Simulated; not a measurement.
GeSe2:

```xyz
6
Lattice="-2.9683 2.9683 4.7857 2.9683 -2.9683 4.7857 2.9683 2.9683 -4.7857" Properties=species:S:1:pos:R:3 pbc="T T T"
Se    1.4842    1.4127   -1.1964
Se    1.4127    4.4525    1.1964
Se    1.5557   -1.4842    5.9821
Se    1.4842    1.5557    3.5892
Ge    0.0000    0.0000    0.0000
Ge    0.0000    2.9683    2.3928
```

The cell comes from a database or a generator and needn't be the stable form of this composition.

- Program: an electronic-structure code
- Task: relaxation of cell and atoms
- Functional: LDA
- Potentials or basis: built-in PAW
- Cutoff: 420 eV (not typed: the program's choice for these potentials)
- k mesh: 6 × 6 × 6
- Occupations: fermi-dirac, width 0.05 eV
- Spin: no spin polarisation

At the start: volume 28.11 Å³/atom.

Question: How do energy, volume and symmetry change on relaxing?

Answer: It ends after 9 steps and the volume is 25.14 Å³/atom (-10.6 %); space group I-42d (No. 122, to 0.05 Å).

Step by step:
```csv
step,energy change (eV),largest force (eV/Å),volume (Å³)
1,0.0000,0.0263,168.66
2,-0.0845,0.0368,152.64
3,-0.0885,0.0023,154.32
4,-0.0924,0.0263,154.24
5,-0.0981,0.0108,152.89
6,-0.1011,0.0224,150.17
7,-0.1012,0.0064,150.96
8,-0.1012,0.0001,150.83
9,-0.0983,0.0004,150.83
```

Final structure:
```
CELL_PARAMETERS angstrom
-2.76644 2.76644 4.92693
2.76644 -2.76644 4.92693
2.76644 2.76644 -4.92693
ATOMIC_POSITIONS crystal
Se 0.13973 0.12500 0.51473
Se 0.87500 0.38973 0.01473
Se 0.37500 0.86027 0.98527
Se 0.61027 0.62500 0.48527
Ge 0.00000 0.00000 0.00000
Ge 0.75000 0.25000 0.50000
```

Caveat: the plane-wave basis is chosen anew once the cell has moved, so the energies of steps on either side of that aren't comparable; the PAW data sets come from PBE, with cores solved anew for the run's functional, which leaves a small shift of forces and pressure.

Cost: a run of the LDA cell relaxation behind this (6 atoms in its input) took 2 min of wall time on one thread of Intel Xeon at 2.3 GHz, with a peak memory of 0.54 GiB. Launch command: `dft run input.yaml --threads 1 --pin off --max-ram 3584MiB --backend cpu --events-out ev --progress --plain --runs-dir out`. The host was shared with other jobs. The program was a development build.
